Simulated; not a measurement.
# Varying the input for CaHg$_{2}$

The reference input for the program (plane-wave DFT with PAW):

```yaml
crystal:
  lattice:
    - [5.4058057195, 0.0, 0.0]
    - [-2.7029028597, 4.681565081, 0.0]
    - [0.0, 0.0, 3.589869]
  atoms:
    - { symbol: Ca, position: [0.0, 0.0, 0.0] }
    - { symbol: Hg, position: [0.66666667, 0.33333333, 0.946832] }
    - { symbol: Hg, position: [0.33333333, 0.66666667, 0.053168] }
basis:
  ecutwfc: 420
kpoints:
  mp_grid: { grid: [3, 3, 4] }
hamiltonian:
  xc: pbe
scf:
  occupations: { method: gaussian, width: 0.1 }
output:
  forces: true
  stress: true
  eigenvalues: true
```

Command:

```bash
dft run input.yaml --threads 1 --pin off --max-ram 1331MiB --backend cpu --events-out ev --progress --plain --runs-dir out
```

The run converges in 7 SCF iterations on 10 irreducible k-points: pressure 0.13 GPa, largest force 0.091 eV/Å, no gap.

Settings here are deliberately varied, not converged. Each trial's input is given as a difference from the reference's; energies are extrapolated to zero smearing where there is one, and pressure is positive in compression. Charged cells sit in a uniform background, and their pressures hang on that convention.

Trial 1:

```diff
 scf:
-  occupations: { method: gaussian, width: 0.1 }
+  occupations: { method: tetrahedron_uncorrected }
+  max_iter: 30
+  convergence: { dr2_threshold: "1e-9 eV" }
```

The run converges in 9 SCF iterations on 10 irreducible k-points: energy 73.3 meV per atom above the reference, pressure 0.27 GPa, largest force 0.003 eV/Å, no gap. It warns that the printed bands weren't solved further after the SCF; that the SCF threshold is loose for the stress.

Trial 2:

```diff
+total_charge: -0.1
 basis:
+  precision: f64
```

The run converges in 8 SCF iterations on 10 irreducible k-points: pressure -0.21 GPa (with the neutralising background of the charged cell), largest force 0.078 eV/Å, no gap.

Trial 3:

```diff
 kpoints:
-  mp_grid: { grid: [3, 3, 4] }
+  mp_grid: { grid: [3, 2, 1] }
+dielectric:
+  field_mesh: kpoints
```

The program refuses the input:

```text
Error: dielectric: with output.stress: true / relax.cell: / md.ensemble: npt_langevin / elastic: — a dielectric run assembles no stress — the request is not carried onto its reference SCF, so the run would end without the tensor the deck asked for; drop the stress request and compute the stress in a separate scf run of the same crystal
```

Next try, with these keys changed back:

```diff
-dielectric:
-  field_mesh: kpoints
```

The run converges in 8 SCF iterations on 4 irreducible k-points: energy 1.18 eV per atom below the reference, pressure -5.02 GPa, largest force 0.283 eV/Å, no gap. It warns that the mesh lowers the symmetry.

Trial 4:

```diff
 hamiltonian:
+  hubbard: { sites: [{ species: Hg, l: d, u: 3.3, j: 0.36 }] }
```

The run converges in 9 SCF iterations on 10 irreducible k-points: pressure 0.39 GPa, largest force 0.102 eV/Å, no gap. It warns that the count of filled bands differs between k-points. Under a U the state reached may not be the lowest.

Trial 5:

```diff
-basis:
-  ecutwfc: 420
+basis: {}
 kpoints:
-  mp_grid: { grid: [3, 3, 4] }
+  mp_grid: { kspacing: 0.74 }
 scf:
-  occupations: { method: gaussian, width: 0.1 }
+  occupations: { method: gaussian, width: 0.016 }
+  max_iter: 30
+  convergence: { dr2_threshold: "1e-7 eV" }
 output:
+  polarization: {}
```

The program refuses the input:

```text
Error: output.polarization with scf.occupations: <smearing|tetrahedron|explicit> — the Berry phase is that of a manifold of filled bands, the same in number at every k-point — a smearing, tetrahedron or explicit fill defines no such manifold; use scf.occupations.method: fixed on an insulating deck
```

Next try, with these keys changed back:

```diff
 scf:
-  occupations: { method: gaussian, width: 0.016 }
+  occupations: { method: gaussian, width: 0.1 }
```

The message stays the same; the change is kept.

Next try, with these keys changed back:

```diff
 kpoints:
-  mp_grid: { kspacing: 0.74 }
+  mp_grid: { grid: [3, 3, 4] }
```

The message stays the same; the change is kept.

Next try, with these keys changed back:

```diff
 output:
-  polarization: {}
```

The run converges in 7 SCF iterations on 10 irreducible k-points: the reference's energy to 0.01 meV per atom, pressure 0.13 GPa, largest force 0.091 eV/Å, no gap. It warns that the SCF threshold is loose for the stress.

Trial 6:

```diff
 basis:
-  ecutwfc: 420
+  ecutwfc: "25 Ry"
 hamiltonian:
-  xc: pbe
+  xc: lda
```

The run converges in 6 SCF iterations on 10 irreducible k-points: pressure -4.03 GPa, largest force 0.011 eV/Å, no gap. It warns that the cutoff lies under the recommended one, 420 eV for these potentials.

Trial 7:

```diff
 basis:
+  ecutrho_ratio: 2.5
 scf:
+  max_iter: 65
```

The program refuses the input:

```text
Error: YAML parse error: error: line 12 column 18: invalid u32
```

Trial 8:

```diff
 crystal:
   atoms:
-    - { symbol: Ca, position: [0.0, 0.0, 0.0] }
+    - { symbol: Ca, position: [0.0, 0.0, 0.0], spin: -5.0 }
 hamiltonian:
-  xc: pbe
+  xc: blyp
 scf:
+  lower_state_search: "off"
 output:
+  populations: true
+magnetization:
+  spin_polarized: true
```

The run converges in 16 SCF iterations on 10 irreducible k-points: pressure 2.26 GPa, largest force 0.107 eV/Å, no gap, cell moment 0.00 μB. It warns that the starting moments were lost. Forces of BLYP on these PAW sets can be off by 10 %.